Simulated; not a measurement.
# ZnO (zincite) (P6_3mc): settings compared, part 2 of 2

The steps go on from the part before.

## 4. Band structure, PBEsol

input.yaml

```yaml
crystal:
  lattice:
    - [3.249308, 0.0, 0.0]
    - [-1.624654, 2.8139832727, 0.0]
    - [0.0, 0.0, 5.205709]
  atoms:
    - { symbol: Zn, position: [0.6666666667, 0.3333333333, 0.0] }
    - { symbol: Zn, position: [0.3333333333, 0.6666666667, 0.5] }
    - { symbol: O, position: [0.3333333333, 0.6666666667, 0.87901] }
    - { symbol: O, position: [0.6666666667, 0.3333333333, 0.37901] }
kpoints:
  mp_grid: { grid: [9, 9, 5] }
  band_path:
    path:
      - [0.0, 0.0, 0.0]
      - [0.5, 0.0, 0.0]
      - [0.3333333333, 0.3333333333, 0.0]
      - [0.0, 0.0, 0.0]
      - [0.0, 0.0, 0.5]
      - [0.5, 0.0, 0.5]
      - [0.3333333333, 0.3333333333, 0.5]
      - [0.0, 0.0, 0.5]
    npoints: 10
scf:
  occupations: { method: fermi_dirac, width: 0.05 }
hamiltonian:
  xc: pbesol
  pseudopotentials: { kind: all_electron, lapw: { basis_error: 0.002 } }
output:
  forces: true
  stress: true
  eigenvalues: true
```

Potentials or basis: all-electron LAPW, scalar-relativistic.

Started as:

```
> dft run input.yaml --threads 2 --pin off --max-ram 6144MiB --backend cpu --events-out ev --progress --plain --runs-dir out
```

The program printed:

```text
Warning: RAYON_NUM_THREADS=2 ignored (pool sized by the plan → 2); use --threads N
LAPW: plane waves up to 10.203 Å⁻¹, error target 2.0e-3 eV per atom; small_component_spin mean_spin; O in spheres of 0.884 Å, 8 of its electrons in bands, Dirac shells []; Zn in spheres of 1.089 Å, 20 of its electrons in bands, Dirac shells [] (how accurate: hamiltonian.pseudopotentials.lapw.basis_error, Limitations)
Engine: dft, aarch64-unknown-linux-gnu
Pseudopotentials: kind: all_electron
Pseudopotential: Zn, LAPW, valence charge 20, lapw/all_electron/scalar/gaussian/Zn, Koelling and Harmon's equation, gaussian nucleus
Pseudopotential: O, LAPW, valence charge 8, lapw/all_electron/scalar/gaussian/O, Koelling and Harmon's equation, gaussian nucleus
Functional definition: PBEsol
  exchange = pbesol_x
  correlation = pbesol_c
Crystal: 4 atoms, lattice volume = 47.598 Å³
Basis set: ecut = 396.6347222227437 eV, 845 PW (Γ), exchange–correlation at level 2
Bands: 34, of which v1, the nominal top of the filled ones, is band 28 counted from 1 (27 counted from 0)
Symmetry: 12 space group operations
Space group: P63mc (ITA 186), of the structure as read, at distance tolerance 3.6e-5 Å
k-points: 36 of 405 (time reversal used)
Non-local potential: Zn, projectors of the file, none
Non-local potential: O, projectors of the file, none
Initial density: superposition of atomic densities (chi_scale 0.1, normalization cell, long waves kept (reshape's long-wave potential 0.00 eV rms))
Initial wavefunctions: plane waves of lowest kinetic energy (no species holds an atomic orbital)
Functional: x = pbesol(κ = 0.804, μ = 0.12345679012345678), c = pbesol(β = 0.046)
iter 1 solved again at ethr=1.19e-2 eV; its pass at ethr=1.00e-1 eV (dr2=6.68e0 eV) is discarded
SCF iter   1: F=—  HF=-101757.120597 eV  |F-HF|=—  |Δ(HF+E_count)|=         —  Δρ=1.07e-1  dr2=6.69e0  ethr=1.19e-2  ⟨swp⟩=2.0  Hψ=7706  notcnv=0
preconditioner: auto → Resta (q_TF=auto, 2.803 Å⁻¹)  ε∞=6.3  [insulator: Δε(μ)=1.500 eV  Ē_g=13.978 eV  σ=0.050 eV  W_gap=1.00  n_scr=22 (ndim 8)  ℏωp=32.3 eV  f_vac=0.041  D(μ)=0.00/eV (n_scr^D=0)  ε∞_Penn≈6.3]
iter 2 solved again at ethr=2.85e-4 eV; its pass at ethr=1.19e-2 eV (dr2=1.60e-1 eV) is discarded
SCF iter   2: F=—  HF=-101754.422790 eV  |F-HF|=—  |Δ(HF+E_count)|=    2.70e0  Δρ=2.23e-2  dr2=1.59e-1  ethr=2.85e-4  ⟨swp⟩=2.0  Hψ=6471  notcnv=0
SCF iter   3: F=—  HF=-101754.269608 eV  |F-HF|=—  |Δ(HF+E_count)|=   1.53e-1  Δρ=2.53e-2  dr2=4.20e-1  ethr=2.84e-4  ⟨swp⟩=3.0  Hψ=3857  notcnv=0
SCF iter   4: F=—  HF=-101754.285132 eV  |F-HF|=—  |Δ(HF+E_count)|=         —  Δρ=7.93e-3  dr2=3.92e-2  ethr=2.84e-4  ⟨swp⟩=2.7  Hψ=3770  notcnv=0
the basis was enlarged: its passes take 221.5 KiB over the memory plan, 2 of 2 planned eigensolver slots
SCF iter   5: F=—  HF=-101754.181731 eV  |F-HF|=—  |Δ(HF+E_count)|=   1.03e-1  Δρ=3.33e-3  dr2=3.01e-3  ethr=7.00e-5  ⟨swp⟩=2.9  Hψ=3776  notcnv=0
SCF iter   6: F=—  HF=-101754.181707 eV  |F-HF|=—  |Δ(HF+E_count)|=   2.41e-5  Δρ=1.09e-3  dr2=8.53e-4  ethr=5.38e-6  ⟨swp⟩=3.0  Hψ=3693  notcnv=0
SCF iter   7: F=—  HF=-101754.181795 eV  |F-HF|=—  |Δ(HF+E_count)|=   8.77e-5  Δρ=3.11e-4  dr2=6.76e-5  ethr=1.52e-6  ⟨swp⟩=2.0  Hψ=3495  notcnv=0
SCF iter   8: F=—  HF=-101754.181839 eV  |F-HF|=—  |Δ(HF+E_count)|=   4.44e-5  Δρ=4.19e-5  dr2=1.11e-6  ethr=1.21e-7  ⟨swp⟩=3.0  Hψ=3794  notcnv=0
SCF iter   9: F=-101754.181840 eV  HF=-101754.181840 eV  |F-HF|=4.60e-9  |Δ(HF+E_count)|=   4.71e-7  Δρ=8.10e-6  dr2=3.96e-8  ethr=1.98e-9  ⟨swp⟩=3.0  Hψ=3595  notcnv=0
SCF 1 converged in 9 iterations: F = -101754.181840 eV  dr2 = 3.96e-8
NSCF: frozen V_eff on 71 k-points
SCF converged after 9 iterations
Free energy (F): -101754.181840 eV
Harris-Foulkes:  -101754.181840 eV  (|F-HF|=4.60e-9)
Internal energy: -101754.181832 eV  (E = F + TS)
E sigma→0 (E₀):  -101754.181836 eV
Entropy (-TS):   -0.000008 eV (-0.002 meV/atom)
Fermi energy:    9.304442 eV
--- Per-component energies (eV) ---
  E_band       = -3130.186954
  E_kinetic    = 103530.623801
  E_xc         = -4276.041977
  E_electrostatic = -201008.763656  (all electrons and nuclei)
  E_smearing   = -0.000008  (= −TS)
  E_closure    = 0.000000  (closes the sum)
  E_atoms      = -101734.703437  (free atoms, spherical and without spin; not in F)
  Σ components = -101754.181840   (vs F -101754.181840, Δ=0.00e0)
  Basis errors (estimates in eV, not in F): energy 9.0e-4 per atom: plane waves 8.2e-4 (4.9e-4 summed), levels above the bands 4.5e-99, relativity 1.4e-7, radial functions 8.6e-5, core shells 1.8e-9; eigenvalues (radial functions only) 1.0e-5; not estimated: angular momenta, meshes, grids; target (lapw.basis_error) 2.0e-3; muffin-tin radii O 0.884 Å, Zn 1.089 Å
--- Forces (eV/Å), atoms counted from 1 ---
  atom   1  Zn     0.00000000    -0.00000000    -0.06161065
  atom   2  Zn     0.00000000     0.00000000    -0.06161065
  atom   3  O      0.00000000     0.00000000     0.06160677
  atom   4  O      0.00000000    -0.00000000     0.06160677
  max |Σ_I F_I| component: 7.75e-6 eV/Å
--- Stress (GPa, compression-positive) ---
       -2.067225       0.000000       0.000000
        0.000000      -2.067225      -0.000000
        0.000000      -0.000000      -0.420280
  P = ⅓ Tr σ = -1.5182 GPa (-15.182 kbar)
--- Band table (eV; the first three rows and the last of 36) ---
  k-point 0: bands = ["-494.2314", "-494.2314", "-114.1829", "-114.1827", "-68.5369", "-68.5336", "-68.5318", "-68.5318", "-68.5312", "-68.5312", "-9.0995", "-8.3474", "3.1861", "3.1861", "3.2249", "3.2350", "3.3821", "3.3821", "4.3597", "4.3597", "4.5767", "4.5767", "4.8465", "8.0918", "8.0918", "8.8339", "8.9065", "8.9065", "9.6222", "14.0421", "17.0649", "21.6640", "21.6640", "22.9132"]
  k-point 1: bands = ["-494.2314", "-494.2314", "-114.1829", "-114.1827", "-68.5366", "-68.5339", "-68.5317", "-68.5317", "-68.5312", "-68.5312", "-9.0314", "-8.4230", "3.0827", "3.1497", "3.1959", "3.1959", "3.3535", "3.3535", "4.3882", "4.3882", "4.5648", "4.5648", "5.2799", "8.1017", "8.1711", "8.1711", "8.8306", "8.8306", "10.4806", "13.7149", "17.3606", "21.6453", "21.6705", "21.6705"]
  k-point 2: bands = ["-494.2314", "-494.2314", "-114.1828", "-114.1828", "-68.5358", "-68.5348", "-68.5316", "-68.5316", "-68.5314", "-68.5314", "-8.8494", "-8.6171", "2.9478", "3.0031", "3.2300", "3.2300", "3.2896", "3.2896", "4.4555", "4.4555", "4.5236", "4.5236", "6.1706", "7.1446", "8.3776", "8.3776", "8.6297", "8.6297", "11.7034", "12.8582", "18.2445", "19.7277", "21.7935", "21.7935"]
  k-point 35: bands = ["-494.2314", "-494.2314", "-114.1827", "-114.1827", "-68.5354", "-68.5354", "-68.5330", "-68.5327", "-68.5327", "-68.5327", "-8.2172", "-8.2172", "3.1687", "3.1687", "3.2959", "3.4962", "3.9465", "3.9465", "4.3488", "4.3869", "4.8643", "4.8643", "5.2076", "5.2076", "5.8965", "6.4994", "7.6100", "7.6100", "16.7057", "16.7793", "16.7793", "16.8377", "17.8480", "17.8480"]
```

Run time: 31 s. Hardware: 2 threads of Arm Neoverse V2, shared host; peak memory 0.38 GiB.

Results:

| Item | Value |
| --- | --- |
| Free energy | -101754.1818 eV |
| Pressure | -1.5 GPa |
| Largest force | 0.062 eV/Å |
| Band gap on the k mesh | 0.72 eV, direct |
| Band gap along the path | 0.72 eV, direct |

Forces in eV/Å, atoms in the order of the input:
```
Zn   0.000  0.000 -0.062
Zn   0.000  0.000 -0.062
O    0.000  0.000  0.062
O    0.000  0.000  0.062
```

Stress tensor (GPa, compression positive):
```
-2.07  0.00  0.00
 0.00 -2.07  0.00
 0.00  0.00 -0.42
```

Levels at the corners of the path, in eV from the valence-band top:
```csv
point,band 25,band 26,band 27,band 28,band 29,band 30,band 31,band 32
Γ,-0.81,-0.07,0.00,0.00,0.72,5.14,8.16,12.76
M,-2.85,-2.29,-1.30,-0.83,5.71,6.73,7.50,8.44
K,-3.53,-1.93,-1.93,-1.72,7.54,7.64,7.64,8.01
Γ,-0.81,-0.07,0.00,0.00,0.72,5.14,8.16,12.76
A,-0.40,-0.40,-0.40,-0.40,3.40,3.40,10.01,10.01
L,-1.51,-1.51,-1.36,-1.36,5.61,5.61,8.36,8.36
H,-2.71,-2.71,-1.23,-1.23,7.87,7.87,7.94,7.94
A,-0.40,-0.40,-0.40,-0.40,3.40,3.40,10.01,10.01
```

## 5. For comparison

An earlier run on the cell as given: functional PBE; potentials or basis all-electron LAPW, scalar-relativistic; cutoff 429 eV (chosen from the basis error); basis error allowed 0.001 eV/atom; k mesh 9 × 9 × 5; occupations fermi-dirac, width 0.05 eV; no spin polarisation.

- Pressure: 4.8 GPa
- Largest force: 0.070 eV/Å
- Band gap on the k mesh: 0.82 eV, direct
- Loewdin charges: Zn +1.42; O -1.23 e

## 6. The runs side by side

| task | level | cutoff (eV) | basis error allowed | gap on the mesh (eV) | pressure (GPa) | largest force (eV/Å) |
| --- | --- | --- | --- | --- | --- | --- |
| band structure | PBE | 397 | 0.002 eV/atom | 0.82 | 4.8 | 0.07 |
| band structure | LDA | 397 | 0.002 eV/atom | 0.75 | -7.1 | 0.05 |
| band structure | PBEsol | 397 | 0.002 eV/atom | 0.72 | -1.5 | 0.06 |
| single point | PBE | 429 | 0.001 eV/atom | 0.82 | 4.8 | 0.07 |

Alike in all rows: potentials or basis all-electron LAPW, scalar-relativistic; no spin polarisation; cell as given; k mesh 9 × 9 × 5; smearing fermi-dirac 0.05 eV.

On the cell as given the gap runs from 0.72 eV (PBEsol) to 0.82 eV (PBE). The pressure there spans -7.1 GPa (LDA) to 4.8 GPa (PBE); a positive pressure means that this level wants a larger cell, a negative one a smaller.

Compare energies only between runs with the same functional and basis.

## 7. Comparison with measurements

Step 2. A measured gap of ZnO is 3.37 eV (quoted in “Electronic structure of alkaline earth and post-transition metal oxides”, 2009, arxiv:0908.1581); the calculated 0.82 eV misses it by -2.55 eV. So large a miss can be the level of theory's own, or it may mean another phase, state or a wrong row. The value is that of PBE, without temperature or zero-point motion. Semilocal functionals fall short of measured gaps as a rule.

Step 3. Against the measured gap of ZnO, 3.37 eV (quoted in “Electronic structure of alkaline earth and post-transition metal oxides”, 2009, arxiv:0908.1581), the calculated 0.75 eV is off by -2.62 eV. So large a miss can be the level of theory's own, or it may mean another phase, state or a wrong row. The value is that of LDA, without temperature or zero-point motion. Semilocal functionals fall short of measured gaps as a rule.

Step 4. Against the measured gap of ZnO, 3.37 eV (quoted in “Electronic structure of alkaline earth and post-transition metal oxides”, 2009, arxiv:0908.1581), the calculated 0.72 eV is off by -2.65 eV. So large a miss can be the level of theory's own, or it may mean another phase, state or a wrong row. The value is that of PBEsol, without temperature or zero-point motion. Semilocal functionals fall short of measured gaps as a rule.
